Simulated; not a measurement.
**Computed properties of TiSe**

```
Ti Se
1.0
     3.55900    0.00000    0.00000
    -1.77950    3.08218    0.00000
     0.00000    0.00000    6.22000
Ti Se
2 2
Direct
  0.00000 0.00000 0.00000
  0.00000 0.00000 0.50000
  0.33333 0.66667 0.25000
  0.66667 0.33333 0.75000
```

Atoms are numbered in the order listed.

The geometry is COD entry 9008919, unchecked; take it as a test cell.

Levels of theory: DFT, PBE, all-electron LAPW, scalar-relativistic; DFT, PBE, PAW with the program's default frozen-core files, scalar-relativistic.

For LAPW: a Γ-centred 11×11×6 k mesh, Fermi–Dirac smearing of 0.05 eV, basis error target 0.5 meV/atom, no spin polarisation. PAW takes a cutoff of 420 eV at this cell. The runs share mesh, smearing and spin set-up. Values come from LAPW unless marked.

- Pressure at this cell: 4.56 GPa
- Stress xx, yy, zz (compression positive): 1.38, 1.38, 10.94 GPa
- Band gap: none: bands cross the Fermi level, a metal
- Volume per atom: 17.06 Å³

Question: Löwdin charges (with 0.31 e of the cell spilling out of the atomic basis, so their sizes and signs hang on that basis): what does the calculation give?

Answer: Ti1 0.42, Se3 -0.26 e.

Question: Density of states at the Fermi level (0.2 eV bin): what does the calculation give?

Answer: 3.93 states/eV per cell.

Question: Give the computed value. Bader charges (from the PAW run).

Answer: Ti1 +1.30, Se3 -1.30 e.

Of two timed runs behind this (inputs of 4 atoms), the shorter took 36 s of wall time and the longer 86 s, on one thread of Arm Neoverse V2. Launch command: `dft run input.yaml --threads 1 --pin off --max-ram 4096MiB --backend cpu --events-out ev --progress --plain --runs-dir out`. The hosts were shared, so the times are rough. The program was a development build.
